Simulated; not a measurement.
Structure: COD 1517938, as refined from experiment and not relaxed.

A run of the program printed the following.

```
Rb: projections on atomic orbitals take those of the free atom 1s2 2s2 2p6 3s2 3p6 3d10 4s2 4p6 5s1, of charge +0.00 (hamiltonian.pseudopotentials.projection_atoms)
Au: projections on atomic orbitals take those of the free atom 1s2 2s2 2p6 3s2 3p6 3d10 4s2 4p6 4d10 4f14 5s2 5p6 5d10 6s1, of charge +0.00 (hamiltonian.pseudopotentials.projection_atoms)
LAPW: plane waves up to 5.864 Å⁻¹, error target 1.0e-3 eV per atom; small_component_spin mean_spin; Rb in spheres of 1.657 Å, 25 of its electrons in bands, Dirac shells []; Au in spheres of 1.892 Å, 33 of its electrons in bands, Dirac shells []
Engine: dft
Pseudopotentials: kind: all_electron
Pseudopotential: Rb, LAPW, valence charge 25, Koelling and Harmon's equation, gaussian nucleus
Pseudopotential: Au, LAPW, valence charge 33, Koelling and Harmon's equation, gaussian nucleus
Functional definition: PBE
  parameter kappa = 0.804
  parameter beta = 0.06672455060314922
  exchange = pbe_x(kappa = kappa, mu = beta*pi^2/3)
  correlation = pbe_c(beta = beta)
Crystal: 2 atoms, lattice volume = 68.820 Å³
Basis set: ecut = 131.014130046752 eV, 251 PW (Γ), exchange–correlation at level 2
Bands: 35, of which v1, the nominal top of the filled ones, is band 29 counted from 1 (28 counted from 0)
Symmetry: 48 space group operations
Space group: Pm-3m (ITA 221), of the structure as read, at distance tolerance 4.1e-5 Å
k-points: 35 of 729
Non-local potential: Rb, projectors of the file, none
Non-local potential: Au, projectors of the file, none
Initial density: superposition of atomic densities (chi_scale 0.1, normalization cell, long waves kept (reshape's long-wave potential 0.00 eV rms))
Initial wavefunctions: plane waves of lowest kinetic energy (no species holds an atomic orbital)
Functional: x = pbe(κ = 0.804, μ = 0.2195149727645171), c = pbe(β = 0.06672455060314922)
iter 1 solved again at ethr=1.52e-4 eV; its pass at ethr=1.00e-1 eV (dr2=8.81e-2 eV) is discarded
SCF iter   1: F=—  HF=-598348.095670 eV  |F-HF|=—  |Δ(HF+E_count)|=         —  Δρ=6.42e-3  dr2=8.80e-2  ethr=1.52e-4  ⟨swp⟩=2.9  Hψ=7371  notcnv=0
preconditioner: auto → Resta (q_TF=auto, 2.652 Å⁻¹)  ε∞=4.2  [insulator: Δε(μ)=0.791 eV  Ē_g=10.576 eV  σ=0.050 eV  W_gap=1.00  n_scr=18 (ndim 8)  ℏωp=19.0 eV  f_vac=0.213  D(μ)=0.00/eV (n_scr^D=0)  ε∞_Penn≈4.2]
SCF iter   2: F=—  HF=-598348.065380 eV  |F-HF|=—  |Δ(HF+E_count)|=   3.03e-2  Δρ=6.36e-3  dr2=8.70e-2  ethr=1.52e-4  ⟨swp⟩=2.0  Hψ=3983  notcnv=0
SCF iter   3: F=—  HF=-598348.030701 eV  |F-HF|=—  |Δ(HF+E_count)|=   3.47e-2  Δρ=4.20e-3  dr2=4.03e-2  ethr=1.50e-4  ⟨swp⟩=2.0  Hψ=3768  notcnv=0
SCF iter   4: F=—  HF=-598348.028636 eV  |F-HF|=—  |Δ(HF+E_count)|=   2.06e-3  Δρ=2.26e-3  dr2=1.25e-2  ethr=6.96e-5  ⟨swp⟩=2.0  Hψ=3666  notcnv=0
SCF iter   5: F=—  HF=-598348.029378 eV  |F-HF|=—  |Δ(HF+E_count)|=   7.42e-4  Δρ=7.17e-4  dr2=1.27e-3  ethr=2.15e-5  ⟨swp⟩=2.2  Hψ=3929  notcnv=0
iter 6 solved again at ethr=5.75e-8 eV; its pass at ethr=2.20e-6 eV (dr2=3.33e-5 eV) is discarded
SCF iter   6: F=—  HF=-598348.028978 eV  |F-HF|=—  |Δ(HF+E_count)|=   4.00e-4  Δρ=1.52e-4  dr2=3.33e-5  ethr=5.75e-8  ⟨swp⟩=2.0  Hψ=6278  notcnv=0
SCF iter   7: F=—  HF=-598348.029029 eV  |F-HF|=—  |Δ(HF+E_count)|=   5.10e-5  Δρ=5.78e-5  dr2=2.80e-6  ethr=5.75e-8  ⟨swp⟩=2.3  Hψ=3791  notcnv=0
SCF iter   8: F=—  HF=-598348.029033 eV  |F-HF|=—  |Δ(HF+E_count)|=   3.59e-6  Δρ=9.47e-6  dr2=8.62e-8  ethr=4.82e-9  ⟨swp⟩=3.0  Hψ=3975  notcnv=0
SCF iter   9: F=-598348.029033 eV  HF=-598348.029033 eV  |F-HF|=1.83e-8  |Δ(HF+E_count)|=   1.79e-7  Δρ=3.43e-6  dr2=1.27e-8  ethr=1.49e-10  ⟨swp⟩=3.0  Hψ=3993  notcnv=0
SCF 1 converged in 9 iterations: F = -598348.029033 eV  dr2 = 1.27e-8
NSCF: frozen V_eff on 99 k-points
SCF converged after 9 iterations
Free energy (F): -598348.029033 eV
Harris-Foulkes:  -598348.029033 eV  (|F-HF|=1.83e-8)
Internal energy: -598348.029027 eV  (E = F + TS)
E sigma→0 (E₀):  -598348.029030 eV
Entropy (-TS):   -0.000006 eV (-0.003 meV/atom)
Fermi energy:    9.284695 eV
--- Per-component energies (eV) ---
  E_band       = -3545.930290
  E_kinetic    = 672926.604563
  E_xc         = -12659.337365
  E_electrostatic = -1258615.296225  (all electrons and nuclei)
  E_smearing   = -0.000006  (= −TS)
  E_closure    = 0.000000  (closes the sum)
  E_atoms      = -598343.363048  (free atoms, spherical and without spin; not in F)
  Σ components = -598348.029033   (vs F -598348.029033, Δ=0.00e0)
  Basis errors (estimates in eV, not in F): energy 3.2e-4 per atom: plane waves 2.9e-4 (1.5e-4 summed), levels above the bands 1.4e-74, relativity 6.2e-8, radial functions 2.7e-5, core shells 2.0e-7; eigenvalues (radial functions only) 5.2e-5; not estimated: angular momenta, meshes, grids; target (lapw.basis_error) 1.0e-3; muffin-tin radii Rb 1.657 Å, Au 1.892 Å
--- Forces (eV/Å), atoms counted from 1 ---
  atom   1  Rb     0.00000000    -0.00000000     0.00000000
  atom   2  Au    -0.00000000     0.00000000     0.00000000
  max |Σ_I F_I| component: 6.87e-31 eV/Å
--- Stress (GPa, compression-positive) ---
        1.002850      -0.000000       0.000000
       -0.000000       1.002850       0.000000
        0.000000       0.000000       1.002850
  P = ⅓ Tr σ = 1.0028 GPa (10.028 kbar)
--- Band table (eV; the first three rows and the last of 35) ---
  k-point 0: bands = ["-210.6086", "-210.6086", "-210.6086", "-94.7977", "-89.7738", "-89.7738", "-89.7730", "-89.7730", "-89.7730", "-67.8607", "-67.8605", "-67.8605", "-67.8605", "-67.8603", "-67.8603", "-67.8603", "-46.2524", "-46.2524", "-46.2524", "-17.8203", "-1.7979", "-1.7979", "-1.7979", "5.3046", "6.1837", "6.1837", "6.6848", "6.6848", "6.6848", "13.9178", "13.9178", "15.5697", "15.5697", "15.5697", "18.0640"]
  k-point 1: bands = ["-210.6086", "-210.6086", "-210.6086", "-94.7977", "-89.7738", "-89.7738", "-89.7730", "-89.7730", "-89.7730", "-67.8607", "-67.8605", "-67.8605", "-67.8605", "-67.8603", "-67.8603", "-67.8603", "-46.2525", "-46.2524", "-46.2524", "-17.8177", "-1.8524", "-1.7947", "-1.7947", "5.4560", "6.1952", "6.2344", "6.6770", "6.6770", "6.6890", "13.4859", "13.9140", "15.3236", "15.3236", "15.3814", "18.0404"]
  k-point 2: bands = ["-210.6086", "-210.6086", "-210.6086", "-94.7977", "-89.7738", "-89.7738", "-89.7730", "-89.7730", "-89.7730", "-67.8607", "-67.8605", "-67.8605", "-67.8605", "-67.8604", "-67.8603", "-67.8603", "-46.2528", "-46.2524", "-46.2524", "-17.8111", "-1.9854", "-1.7867", "-1.7867", "5.8591", "6.2247", "6.3941", "6.6577", "6.6577", "6.6996", "12.2275", "13.9036", "14.8356", "14.8356", "15.8218", "17.9809"]
  k-point 34: bands = ["-210.6086", "-210.6086", "-210.6086", "-94.7977", "-89.7738", "-89.7738", "-89.7730", "-89.7730", "-89.7730", "-67.8607", "-67.8605", "-67.8605", "-67.8605", "-67.8604", "-67.8604", "-67.8604", "-46.2531", "-46.2531", "-46.2531", "-17.7592", "-2.0736", "-2.0733", "-2.0733", "6.4888", "6.5153", "6.5153", "6.9157", "6.9157", "8.8741", "10.9823", "10.9823", "11.4096", "16.9825", "17.1581", "17.1581"]
--- Löwdin populations: 2 sites ---
  site symbol       q [e]
     0     Rb     36.3615
     1     Au     79.5677
  spilling = 0.000611 (of n_electrons = 116.000000)
```

The cell and starting positions:

```
CELL_PARAMETERS angstrom
4.09800 0.00000 0.00000
0.00000 4.09800 0.00000
0.00000 0.00000 4.09800
ATOMIC_POSITIONS crystal
Rb 0.50000 0.50000 0.50000
Au 0.00000 0.00000 0.00000
```

Parts of the input that the log doesn't repeat:

```yaml
  band_path:
    path:
      - [0.0, 0.0, 0.0]
      - [0.0, 0.5, 0.0]
      - [0.5, 0.5, 0.0]
      - [0.0, 0.0, 0.0]
      - [0.5, 0.5, 0.5]
      - [0.0, 0.5, 0.0]
      - [0.5, 0.5, 0.5]
      - [0.5, 0.5, 0.0]
    npoints: 14
output:
  forces: true
  stress: true
  eigenvalues: true
  populations: true
  dos: { projected: true, de: 0.2, e_range: [-14, 8] }
```

Problem. Write the input that produced this log.

Solution. 
```yaml
crystal:
  lattice:
    - [4.098, 0.0, 0.0]
    - [0.0, 4.098, 0.0]
    - [0.0, 0.0, 4.098]
  atoms:
    - { symbol: Rb, position: [0.5, 0.5, 0.5] }
    - { symbol: Au, position: [0.0, 0.0, 0.0] }
kpoints:
  mp_grid: { grid: [9, 9, 9] }
  band_path:
    path:
      - [0.0, 0.0, 0.0]
      - [0.0, 0.5, 0.0]
      - [0.5, 0.5, 0.0]
      - [0.0, 0.0, 0.0]
      - [0.5, 0.5, 0.5]
      - [0.0, 0.5, 0.0]
      - [0.5, 0.5, 0.5]
      - [0.5, 0.5, 0.0]
    npoints: 14
scf:
  occupations: { method: fermi_dirac, width: 0.05 }
hamiltonian:
  xc: pbe
  pseudopotentials: { kind: all_electron, lapw: { basis_error: 0.001 } }
output:
  forces: true
  stress: true
  eigenvalues: true
  populations: true
  dos: { projected: true, de: 0.2, e_range: [-14, 8] }
```
This is the input that was run; digits and keys that the log doesn't show could differ in an equivalent one.

Timing: the run behind this (2 atoms in its input) took 13 s of wall time on one thread of Arm Neoverse V2. The command was `dft run input.yaml --threads 1 --pin off --max-ram 2048MiB --backend cpu --events-out ev --progress --plain --runs-dir out`. The host was shared, so the time is rough. The program was a development build.
